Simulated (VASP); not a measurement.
# Te2Rh (Pa-3) in VASP: single point with PBE+D3(BJ)

Aim: the single point of Te2Rh with PBE+D3(BJ).

Program: VASP 6.6.1. These are calculated values, not measurements. Logs are shortened: lines on timing, memory, paths and dates and some standing lists are left out, and cuts for length are marked.

## (1) Starting point

Symmetry: Pa-3, No. 205, cubic system. Conventional cell: a = 6.446 Å, b = 6.446 Å, c = 6.446 Å, α = 90.00°, β = 90.00°, γ = 90.00°. Te (site symmetry 3) has 3 Rh at 2.66 Å and 1 Te at 2.95 Å as nearest neighbours. Rh (site symmetry -3) is surrounded by 6 Te at 2.66 Å.

## (2) Single point, PBE+D3(BJ)

INCAR

```
PREC = Accurate
ENCUT = 520
EDIFF = 1E-6
ISMEAR = 0
SIGMA = 0.1
LREAL = F
LASPH = T
NELM = 100
ALGO = Fast
ISIF = 2
LWAVE = F
LCHARG = F
GGA = PE
IVDW = 12
NBANDS = 66
```

KPOINTS

```
regular mesh
0
Gamma
  6 6 6
```

POSCAR

```
Te2Rh
1.0
    6.4456633953      0.0000000000      0.0000000000
    0.0000000000      6.4456633953      0.0000000000
    0.0000000000      0.0000000000      6.4456633953
Te Rh
8 4
Direct
    0.3679782176      0.3679782176      0.3679782176
    0.1320217824      0.6320217824      0.8679782176
    0.8679782176      0.1320217824      0.6320217824
    0.6320217824      0.8679782176      0.1320217824
    0.6320217824      0.6320217824      0.6320217824
    0.8679782176      0.3679782176      0.1320217824
    0.1320217824      0.8679782176      0.3679782176
    0.3679782176      0.1320217824      0.8679782176
    0.0000000000      0.0000000000      0.0000000000
    0.5000000000      0.0000000000      0.5000000000
    0.5000000000      0.5000000000      0.0000000000
    0.0000000000      0.5000000000      0.5000000000
```

Potentials or basis: VASP PAW PBE potentials, release 64 (Te, Rh_pv).

Run with:

```console
cat potpaw_PBE.64/Te/POTCAR potpaw_PBE.64/Rh_pv/POTCAR > POTCAR
mpirun -np 1 vasp_std > vasp.out
```

OUTCAR:

```text
PREC = Accurate
   ENCUT = 520
   EDIFF = 1E-6
   ISMEAR = 0
   LREAL = F
   LASPH = T
   NELM = 100
   ISIF = 2
   GGA = PE
   IVDW = 12
 IVDW          = 12

 ion  position               nearest neighbor table
   1  0.368  0.368  0.368-  10 2.66  11 2.66  12 2.66   5 2.95   6 3.56   7 3.56   8 3.56   8 3.56
                             7 3.56   6 3.56
   2  0.132  0.632  0.868-   9 2.66  11 2.66  12 2.66   6 2.95   5 3.56   7 3.56   8 3.56   7 3.56
                             8 3.56   5 3.56
   3  0.868  0.132  0.632-   9 2.66  10 2.66  12 2.66   7 2.95   6 3.56   5 3.56   8 3.56   6 3.56
                             5 3.56   8 3.56
   4  0.632  0.868  0.132-   9 2.66  10 2.66  11 2.66   8 2.95   6 3.56   7 3.56   5 3.56   5 3.56
                             6 3.56   7 3.56
   5  0.632  0.632  0.632-  10 2.66  11 2.66  12 2.66   1 2.95   2 3.56   3 3.56   4 3.56   4 3.56
                             3 3.56   2 3.56
   6  0.868  0.368  0.132-   9 2.66  11 2.66  12 2.66   2 2.95   1 3.56   3 3.56   4 3.56   3 3.56
                             4 3.56   1 3.56
   7  0.132  0.868  0.368-   9 2.66  10 2.66  12 2.66   3 2.95   2 3.56   1 3.56   4 3.56   2 3.56
                             1 3.56   4 3.56
   8  0.368  0.132  0.868-   9 2.66  10 2.66  11 2.66   4 2.95   2 3.56   3 3.56   1 3.56   1 3.56
                             2 3.56   3 3.56
   9  0.000  0.000  0.000-   2 2.66   3 2.66   4 2.66   6 2.66   7 2.66   8 2.66
  10  0.500  0.000  0.500-   1 2.66   3 2.66   4 2.66   5 2.66   7 2.66   8 2.66
  11  0.500  0.500  0.000-   1 2.66   2 2.66   4 2.66   5 2.66   6 2.66   8 2.66
  12  0.000  0.500  0.500-   1 2.66   2 2.66   3 2.66   5 2.66   6 2.66   7 2.66

  LATTYP: Found a simple cubic cell.
 ALAT       =     6.4456633953

  Lattice vectors:

 A1 = (   6.4456633953,   0.0000000000,   0.0000000000)
 A2 = (   0.0000000000,   6.4456633953,   0.0000000000)
 A3 = (   0.0000000000,   0.0000000000,   6.4456633953)

Analysis of symmetry for initial positions (statically):
=====================================================================
 Subroutine PRICEL returns:
 Original cell was already a primitive cell.

 Routine SETGRP: Setting up the symmetry group for a
 simple cubic supercell.

 Subroutine GETGRP returns: Found 24 space group operations
 (whereof  6 operations were pure point group operations)
 out of a pool of 48 trial point group operations.

The static configuration has the point symmetry S_6 .
 The point group associated with its full space group is T_h .

Analysis of symmetry for dynamics (positions and initial velocities):
=====================================================================
 Subroutine PRICEL returns:
[... 146 lines left out ...]
   IALGO  =     68    algorithm
   IMIX   =      4    mixing-type and parameters
     AMIX     =   0.40;   BMIX     =  1.00
     AMIX_MAG =   1.60;   BMIX_MAG =  1.00
  volume/ion in A,a.u.               =      22.32       150.60
  Fermi-wavevector in a.u.,A,eV,Ry     =   1.209526  2.285672 19.904679  1.462953
  Thomas-Fermi vector in A             =   2.345100
   LORBIT       =      0    0 simple, 1 ext, 2 COOP (PROOUT), +10 PAW based schemes
   GGA     = PE    functional components
   LHFCALC =     F    Hartree Fock is set to
   AEXX    =    0.0000 exact exchange contribution
   IVDW    =    12    specifies the selected vdW correction
   LEPSILON=     F    determine dielectric tensor
   LRPA    =     F    only Hartree local field effects (RPA)
 non-spin polarized calculation
 RMM-DIIS sequential band-by-band and
 Gauss-broadening in eV      SIGMA  =   0.10
  energy-cutoff  :      520.00
  volume of cell :      267.80
 maximum number of plane-waves:      7248
   NGX = 23   NGY = 23   NGZ = 23

 number of electron     108.0000008 magnetization

 Free energy of the ion-electron system (eV)
  ---------------------------------------------------
  ext. energy  EPLUGINS =         0.00000000
  ---------------------------------------------------
  free energy    TOTEN  =       -58.83498626 eV

  energy without entropy =      -58.79987900  energy(sigma->0) =      -58.81743263

 E-fermi :   9.7714     XC(G=0): -11.0336

 val. band max:        9.7499638758   @ k =   0.3333   0.1667   0.1667
 cond. band min:       9.7907920924   @ k =  -0.3333   0.5000   0.0000
 fundamental gap:      0.0408282166
 Fermi energy:         9.7713790036

 k-point     1 :       0.0000    0.0000    0.0000
  band No.  band energies     occupation
      1     -36.9360      2.00000
      2     -36.9360      2.00000
      3     -36.9360      2.00000
      4     -36.9344      2.00000
      5     -36.9344      2.00000
      6     -36.9341      2.00000
[... 1645 lines left out ...]
     65      15.2671      0.00000
     66      15.2732      0.00000

------------------------ aborting loop because EDIFF is reached ----------------------------------------

 Edisp (eV)   -6.79075

 E8    (eV) :    -3.0971

  FORCE on cell =-STRESS in cart. coord.  units (eV):
  Direction    XX          YY          ZZ          XY          YZ          ZX
  --------------------------------------------------------------------------------------
  -------------------------------------------------------------------------------------
  Total      -0.16190    -0.16190    -0.16190    -0.00000     0.00000     0.00000
  in kB      -0.96860    -0.96860    -0.96860    -0.00000     0.00000     0.00000
  external pressure =       -0.97 kB  Pullay stress =        0.00 kB

 VOLUME and BASIS-vectors are now :
 -----------------------------------------------------------------------------
  energy-cutoff  :      520.00
  volume of cell :      267.80
      direct lattice vectors                 reciprocal lattice vectors
     6.445663395  0.000000000  0.000000000     0.155143069  0.000000000  0.000000000
     0.000000000  6.445663395  0.000000000     0.000000000  0.155143069  0.000000000
     0.000000000  0.000000000  6.445663395     0.000000000  0.000000000  0.155143069

 POSITION                                       TOTAL-FORCE (eV/Angst)
 -----------------------------------------------------------------------------------
      2.37186      2.37186      2.37186        -0.003884     -0.003884     -0.003884
      0.85097      4.07380      5.59470         0.003884      0.003884     -0.003884
      5.59470      0.85097      4.07380        -0.003884      0.003884      0.003884
      4.07380      5.59470      0.85097         0.003884     -0.003884      0.003884
      4.07380      4.07380      4.07380         0.003884      0.003884      0.003884
      5.59470      2.37186      0.85097        -0.003884     -0.003884      0.003884
      0.85097      5.59470      2.37186         0.003884     -0.003884     -0.003884
      2.37186      0.85097      5.59470        -0.003884      0.003884     -0.003884
      0.00000      0.00000      0.00000         0.000000     -0.000000      0.000000
      3.22283      0.00000      3.22283         0.000000     -0.000000      0.000000
      3.22283      3.22283      0.00000         0.000000     -0.000000      0.000000
      0.00000      3.22283      3.22283         0.000000     -0.000000      0.000000
 -----------------------------------------------------------------------------------
    total drift:                               -0.000000     -0.000000     -0.000000

  FREE ENERGIE OF THE ION-ELECTRON SYSTEM (eV)
  ---------------------------------------------------
  free  energy   TOTEN  =       -65.6257377415 eV

  energy  without entropy=      -65.5906304816  energy(sigma->0) =      -65.60818411
```

OSZICAR:

```text
N       E                     dE             d eps       ncg     rms          rms(c)
DAV:   1     0.907205468794E+03    0.90721E+03   -0.55261E+04  3720   0.151E+03
DAV:   2     0.224311641574E+01   -0.90496E+03   -0.87737E+03  3650   0.366E+02
DAV:   3    -0.578146211014E+02   -0.60058E+02   -0.58024E+02  3772   0.856E+01
DAV:   4    -0.596057714247E+02   -0.17912E+01   -0.17787E+01  3472   0.140E+01
DAV:   5    -0.596486913889E+02   -0.42920E-01   -0.42903E-01  3874   0.231E+00    0.233E+01
RMM:   6    -0.590381319310E+02    0.61056E+00   -0.72752E-01  3243   0.425E+00    0.136E+01
RMM:   7    -0.589210322735E+02    0.11710E+00   -0.90618E-01  3272   0.283E+00    0.266E+00
RMM:   8    -0.588385140456E+02    0.82518E-01   -0.31845E-01  3261   0.245E+00    0.120E+00
RMM:   9    -0.588347117695E+02    0.38023E-02   -0.41904E-02  3523   0.908E-01    0.266E-01
RMM:  10    -0.588349105118E+02   -0.19874E-03   -0.60974E-03  3769   0.310E-01    0.136E-01
RMM:  11    -0.588349755298E+02   -0.65018E-04   -0.91015E-04  3993   0.131E-01    0.709E-02
RMM:  12    -0.588349886068E+02   -0.13077E-04   -0.25597E-04  3708   0.578E-02    0.171E-02
RMM:  13    -0.588349917858E+02   -0.31790E-05   -0.60585E-05  4245   0.264E-02    0.158E-02
RMM:  14    -0.588349862160E+02    0.55698E-05   -0.61562E-06  2999   0.101E-02    0.532E-03
RMM:  15    -0.588349862588E+02   -0.42788E-07   -0.18207E-06  2128   0.540E-03
   1 F= -.65625738E+02 E0= -.65608184E+02  d E =-.351073E-01
```

stdout:

```text
POSCAR found type information on POSCAR TeRh
 POSCAR found :  2 types and      12 ions
 scaLAPACK will be used
 LDA part: xc-table for (Slater+PW92), standard interpolation
 POSCAR, INCAR and KPOINTS ok, starting setup
 FFT: planning ... GRIDC
 FFT: planning ... GRID_SOFT
 FFT: planning ... GRID
 WAVECAR not read
 entering main loop
```

Run time: 3.8 min. Hardware: 1 thread of Intel Xeon 6975P-C (Granite Rapids), shared host; peak memory 0.52 GiB.

What came out:

* Free energy: -65.6257 eV
* Pressure: -0.1 GPa
* Largest force: 0.007 eV/Å
* Band gap on the k mesh: none (metal or under the smearing width)
* Dispersion energy per atom: -0.566 eV

Forces in eV/Å, atoms in the order of the input:
```
Te  -0.004 -0.004 -0.004
Te   0.004  0.004 -0.004
Te  -0.004  0.004  0.004
Te   0.004 -0.004  0.004
Te   0.004  0.004  0.004
Te  -0.004 -0.004  0.004
Te   0.004 -0.004 -0.004
Te  -0.004  0.004 -0.004
Rh   0.000  0.000  0.000
Rh   0.000  0.000  0.000
Rh   0.000  0.000  0.000
Rh   0.000  0.000  0.000
```

Caveat: pairwise dispersion overbinds metals, which lowers pressure and volume. The run has no spin-orbit coupling, so splittings on Te are missing.
